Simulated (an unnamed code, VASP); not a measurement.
**Ni: VASP beside the unnamed code**

```
Ni
1.0
     0.00000    1.77165    1.77165
     1.77165    0.00000    1.77165
     1.77165    1.77165    0.00000
Ni
1
Direct
  0.00000 0.00000 0.00000
```

Alike in both runs: task single point; functional PBE; k mesh 14 × 14 × 14; occupations fermi-dirac, width 0.05 eV; no spin polarisation.

|  | VASP | unnamed code |
| --- | --- | --- |
| version | VASP 6.6.1 | unnamed code |
| potentials or method | VASP PAW PBE potentials, release 64 (Ni) | PAW, plane waves, scalar-relativistic |
| plane-wave cutoff (eV) | 520 | 420 |
| valence electrons in the cell | 10 | 18 |

VASP gave:

| Quantity | Value |
| --- | --- |
| pressure (GPa) | -4.9 |

Problem. Which values does the unnamed code return?

Solution. Pressure (GPa): -5.0.

The two sets of potentials don't hold the same shells in valence.

Caveats: the run has no spin polarisation. Spin polarisation is off, so any magnetic state and its effect on volume and gap are missing.

Run times:

- unnamed code: 1.2 s of wall time on 2 threads of an Arm Neoverse V1, started by `dft run input.yaml --threads 2 --pin off --max-ram 5120MiB --backend cpu --events-out ev --progress --plain --runs-dir out`.

Each run was timed once on a shared host, so it is rough. A time includes anything else that the run computed. The unnamed code was a development build.
